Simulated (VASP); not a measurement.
# GaAs (P6_3mc) in VASP: a series of runs, part 2 of 2

VASP 6.6.1. Earlier steps stand in the parts before.

## (3) Relaxation of cell and atoms, PBEsol

This run uses another cell than the first one, of 22.68 Å³/atom, 0.997 times its volume.

Contents of INCAR:

```
SYSTEM = GaAs
ALGO = Normal
EDIFF = 1E-7
EDIFFG = -0.005
ENCUT = 600
GGA = PS
IBRION = 2
ISIF = 3
ISMEAR = 0
LASPH = .True.
LCHARG = .False.
LREAL = .False.
LWAVE = .False.
NELM = 80
NSW = 90
PREC = Accurate
SIGMA = 0.03
```

Contents of KPOINTS:

```
k-points
0
Gamma
  12 12 5
  0 0 0
```

Contents of POSCAR:

```
GaAs                                    
1.0
    3.9903178738      0.0000000000     -0.0000000000
   -1.9951589369      3.4557166545      0.0000000000
   -0.0000000000      0.0000000000      6.5784331277
  Ga              As            
     2     2
Direct
     0.3333333300000021    0.6666666699999979    0.0000184697503053
     0.6666666699999979    0.3333333300000021    0.5000184697503052
     0.3333333300000021    0.6666666699999979    0.3739815302496972
     0.6666666699999979    0.3333333300000021    0.8739815302496972
```

Potentials or basis: VASP PAW PBE potentials, release 64 (Ga_d, As).

Command:

```sh
cat potpaw_PBE.64/Ga_d/POTCAR potpaw_PBE.64/As/POTCAR > POTCAR
mpirun -np 1 vasp_std > vasp.out
```

OUTCAR:

```text
SYSTEM = GaAs
   EDIFF = 1E-7
   EDIFFG = -0.005
   ENCUT = 600
   GGA = PS
   IBRION = 2
   ISIF = 3
   ISMEAR = 0
   LASPH = .True.
   LREAL = .False.
   NELM = 80
   NSW = 90
   PREC = Accurate

 ion  position               nearest neighbor table
   1  0.333  0.667  0.000-   4 2.45   4 2.45   4 2.45   3 2.46
   2  0.667  0.333  0.500-   3 2.45   3 2.45   3 2.45   4 2.46
   3  0.333  0.667  0.374-   2 2.45   2 2.45   2 2.45   1 2.46
   4  0.667  0.333  0.874-   1 2.45   1 2.45   1 2.45   2 2.46

  LATTYP: Found a hexagonal cell.
 ALAT       =     3.9903178738
 C/A-ratio  =     1.6485987673

  Lattice vectors:

 A1 = (   3.9903178738,   0.0000000000,   0.0000000000)
 A2 = (  -1.9951589369,   3.4557166545,   0.0000000000)
 A3 = (   0.0000000000,   0.0000000000,   6.5784331277)

Analysis of symmetry for initial positions (statically):
=====================================================================
 Subroutine PRICEL returns:
 Original cell was already a primitive cell.

 Routine SETGRP: Setting up the symmetry group for a
 hexagonal supercell.

 Subroutine GETGRP returns: Found 12 space group operations
 (whereof  6 operations were pure point group operations)
 out of a pool of 24 trial point group operations.

The static configuration has the point symmetry C_3v.
 The point group associated with its full space group is C_6v.

Analysis of symmetry for dynamics (positions and initial velocities):
=====================================================================
 Subroutine PRICEL returns:
 Original cell was already a primitive cell.

 Routine SETGRP: Setting up the symmetry group for a
 hexagonal supercell.

 Subroutine GETGRP returns: Found 12 space group operations
 (whereof  6 operations were pure point group operations)
 out of a pool of 24 trial point group operations.

The dynamic configuration has the point symmetry C_3v.
 The point group associated with its full space group is C_6v.

 Subroutine INISYM returns: Found 12 space group operations
 (whereof  6 operations are pure point group operations),
 and found     1 'primitive' translations

----------------------------------------------------------------------------------------

                                     Primitive cell

  volume of cell :      90.7127

  direct lattice vectors                    reciprocal lattice vectors
     3.990317874  0.000000000  0.000000000     0.250606601  0.144687788  0.000000000
    -1.995158937  3.455716655  0.000000000     0.000000000  0.289375577  0.000000000
     0.000000000  0.000000000  6.578433128     0.000000000  0.000000000  0.152011882

  length of vectors
     3.990317874  3.990317880  6.578433128     0.289375577  0.289375577  0.152011882

  position of ions in fractional coordinates (direct lattice)
     0.333333330  0.666666670  0.000018470
     0.666666670  0.333333330  0.500018470
     0.333333330  0.666666670  0.373981530
     0.666666670  0.333333330  0.873981530

  ion indices of the primitive-cell ions
   primitive index   ion index
                 1           1
                 2           2
                 3           3
                 4           4

----------------------------------------------------------------------------------------

 KPOINTS: k-points

[... 27 lines left out ...]
  0.250000  0.000000  0.000000      6.000000
  0.333333  0.000000  0.000000      6.000000
  0.416667  0.000000  0.000000      6.000000
[... 16 lines left out ...]
  0.250000  0.000000  0.200000     12.000000
  0.333333  0.000000  0.200000     12.000000
 [... further k-points ...]
   k-points           NKPTS =     57   k-points in BZ     NKDIM =     57   number of bands    NBANDS=     22
   number of dos      NEDOS =    301   number of ions     NIONS =      4
   total plane-waves  NPLWV =  55296
   dimension x,y,z NGX =    32 NGY =   32 NGZ =   54
   dimension x,y,z NGXF=    64 NGYF=   64 NGZF=  108
   ions per type =               2   2
   NGX,Y,Z   is equivalent  to a cutoff of  13.33, 13.33, 13.65 a.u.
   NGXF,Y,Z  is equivalent  to a cutoff of  26.66, 26.66, 27.29 a.u.
 SYSTEM =  GaAs
   PREC   = accura    normal or accurate (medium, high low for compatibility)
   ISTART =      0    job   : 0-new  1-cont  2-samecut
   ICHARG =      2    charge: 1-file 2-atom 10-const
   ISPIN  =      1    spin polarized calculation?
   LNONCOLLINEAR =      F non collinear calculations
   LSORBIT =      F    spin-orbit coupling
   LASPH  =      T    aspherical Exc in radial PAW
   ENCUT  =  600.0 eV  44.10 Ry    6.64 a.u.   7.97  7.97 13.14*2*pi/ulx,y,z
   NELM   =     80;   NELMIN=  2; NELMDL= -5     # of ELM steps
   EDIFF  = 0.1E-06   stopping-criterion for ELM
   LREAL  =      F    real-space projection
   EDIFFG = -.5E-02   stopping-criterion for IOM
   NSW    =     90    number of steps for IOM
   IBRION =      2    ionic relax: 0-MD 1-quasi-New 2-CG
   NFREE  =      1    steps in history (QN), initial steepest desc. (CG)
   ISIF   =      3    stress and relaxation
   ISYM   =      2    0-nonsym 1-usesym 2-fastsym
   POTIM  = 0.5000    time-step for ionic-motion
   TEBEG  =    0.0;   TEEND  =   0.0 temperature during run
   PSTRESS=    0.0 pullay stress
   NELECT =      36.0000    total number of electrons
   NUPDOWN=      -1.0000    fix difference up-down
   EMIN   =  10.00;   EMAX   =-10.00  energy-range for DOS
   EFERMI =   0.00;   METHOD = LEGACY
   ISMEAR =     0;   SIGMA  =   0.03  broadening in eV -4-tet -1-fermi 0-gaus
   EFERMI_NEDOS =   21; number of points for ismear=-14 and -15
   IALGO  =     38    algorithm
   IMIX   =      4    mixing-type and parameters
     AMIX     =   0.40;   BMIX     =  1.00
     AMIX_MAG =   1.60;   BMIX_MAG =  1.00
  volume/ion in A,a.u.               =      22.68       153.04
  Fermi-wavevector in a.u.,A,eV,Ry     =   1.203057  2.273449 19.692349  1.447347
  Thomas-Fermi vector in A             =   2.338821
   LORBIT       =      0    0 simple, 1 ext, 2 COOP (PROOUT), +10 PAW based schemes
   GGA     = PS    functional components
   LHFCALC =     F    Hartree Fock is set to
   AEXX    =    0.0000 exact exchange contribution
   IVDW    =     0    specifies the selected vdW correction
   LEPSILON=     F    determine dielectric tensor
   LRPA    =     F    only Hartree local field effects (RPA)
 conjugate gradient relaxation of ions
 non-spin polarized calculation
 Gauss-broadening in eV      SIGMA  =   0.03
  energy-cutoff  :      600.00
  volume of cell :       90.71
 maximum number of plane-waves:      3048
 NGX is ok and might be reduce to    32
   NGX = 15   NGY = 15   NGZ = 27

 number of electron      35.9999994 magnetization

 Free energy of the ion-electron system (eV)
  ---------------------------------------------------
  ext. energy  EPLUGINS =         0.00000000
  ---------------------------------------------------
  free energy    TOTEN  =       -18.14112615 eV

  energy without entropy =      -18.14112615  energy(sigma->0) =      -18.14112615

 E-fermi :   4.0181     XC(G=0):  -9.7494

 val. band max:        3.8664023601   @ k =   0.0000   0.0000   0.0000
 cond. band min:       4.2977142607   @ k =   0.0000   0.0000   0.0000
 fundamental gap:      0.4313119006
 Fermi energy:         4.0180938822

 k-point     1 :       0.0000    0.0000    0.0000
  band No.  band energies     occupation
      1     -11.0856      2.00000
      2     -11.0058      2.00000
      3     -11.0027      2.00000
      4     -11.0027      2.00000
      5     -10.9902      2.00000
      6     -10.9902      2.00000
[... 589 lines left out ...]
     21       7.4033      0.00000
     22       8.7678      0.00000

 [... further k-points ...]

------------------------ aborting loop because EDIFF is reached ----------------------------------------

  FORCE on cell =-STRESS in cart. coord.  units (eV):
  Direction    XX          YY          ZZ          XY          YZ          ZX
  --------------------------------------------------------------------------------------
  -------------------------------------------------------------------------------------
  Total        0.0082355      0.0082355      0.0143600      0.0000000      0.0000000      0.0000000
  in kB        0.1454564      0.1454564      0.2536285      0.0000000      0.0000000      0.0000000
  external PRESSURE =       0.1815138 kB  Pullay stress =       0.0000000 kB

 VOLUME and BASIS-vectors are now :
 -----------------------------------------------------------------------------
  energy-cutoff  :      600.00
  volume of cell :       90.71
      direct lattice vectors                 reciprocal lattice vectors
     3.990317874  0.000000000  0.000000000     0.250606601  0.144687788  0.000000000
    -1.995158937  3.455716655  0.000000000     0.000000000  0.289375577  0.000000000
     0.000000000  0.000000000  6.578433128     0.000000000  0.000000000  0.152011882

 POSITION                                       TOTAL-FORCE (eV/Angst)
 -----------------------------------------------------------------------------------
     -0.00000      2.30381      0.00012         0.000000     -0.000000      0.000043
      1.99516      1.15191      3.28934         0.000000     -0.000000      0.000043
     -0.00000      2.30381      2.46021        -0.000000      0.000000     -0.000043
      1.99516      1.15191      5.74943        -0.000000     -0.000000     -0.000043
 -----------------------------------------------------------------------------------
    total drift:                               -0.000009      0.000005      0.000577

  FREE ENERGIE OF THE ION-ELECTRON SYSTEM (eV)
  ---------------------------------------------------
  free  energy   TOTEN  =       -18.1411261508 eV

  energy  without entropy=      -18.1411261508  energy(sigma->0) =      -18.14112615

 reached required accuracy - stopping structural energy minimisation
```

It took 2 min on 1 thread of Intel Xeon Platinum 8259CL at 2.50GHz (Skylake/Cascade Lake), shared host; peak memory 0.3 GiB.

What came out:

```yaml
Free_energy: -18.1411 eV
Pressure_after_relaxing: 0.0 GPa
Band_gap_on_the_k_mesh: 0.43 eV, direct
```

Final structure:
```
CELL_PARAMETERS angstrom
3.99032 0.00000 0.00000
-1.99516 3.45572 0.00000
0.00000 0.00000 6.57843
ATOMIC_POSITIONS crystal
Ga 0.33333 0.66667 0.00002
Ga 0.66667 0.33333 0.50002
As 0.33333 0.66667 0.37398
As 0.66667 0.33333 0.87398
```

Levels at points of the mesh, in eV from the valence-band top:
| k point | band 14 | band 15 | band 16 | band 17 | band 18 | band 19 | band 20 | band 21 | band 22 |
| --- | --- | --- | --- | --- | --- | --- | --- | --- | --- |
| (0.00, 0.00, 0.00) | -1.26 | -1.26 | -0.19 | 0.00 | 0.00 | 0.43 | 0.64 | 3.43 | 3.43 |
| (0.50, 0.00, 0.00) | -5.88 | -4.17 | -2.75 | -2.47 | -1.23 | 1.22 | 2.24 | 3.70 | 4.50 |

Caveat: the relaxation stopped at its first step, so nothing moved; the PAW data sets were made with another functional, which shifts forces and pressure a little; an odd mesh through Γ misses points on the zone boundary, where band edges often lie.
